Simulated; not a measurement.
Property card for YAu

Theory: DFT PBE, scalar-relativistic, plane waves, PAW.

Settings: cutoff 420 eV, Γ-centred mesh 12×12×12 on the computed 2-atom cell, Gaussian smearing of 0.10 eV; no spin polarisation.

The structure is relaxed at this level of theory with its symmetry kept. Whether it is the stable form of this composition wasn't checked.

```
Y Au
1.0
     3.60449    0.00000    0.00000
     0.00000    3.60449    0.00000
     0.00000    0.00000    3.60449
Y Au
1 1
Cartesian
  1.8022 1.8022 1.8022
  0.0000 0.0000 0.0000
```

Formation energy from the elements' standard states (uncorrected)?

-0.880 eV/atom.

Density of states at the Fermi level?

1.08 states/eV per cell.

Löwdin character within 0.5 eV of the Fermi level?

Y 4d 67 %, unprojected 16 %.

Bader charges (e)?

Y (1 in the cell) 1.63, Au (1 in the cell) -1.63.

Spin-orbit coupling is left out, which matters for the bands of heavy elements.

Run times: 3 timed runs behind this took 5.2 to 52 s of wall time each, on one thread of Intel Xeon at 2.5 GHz (Skylake/Cascade Lake), where recorded. Among them: PBE single point, 52 s. Some hosts were shared, so the times are rough. The program was a development build.
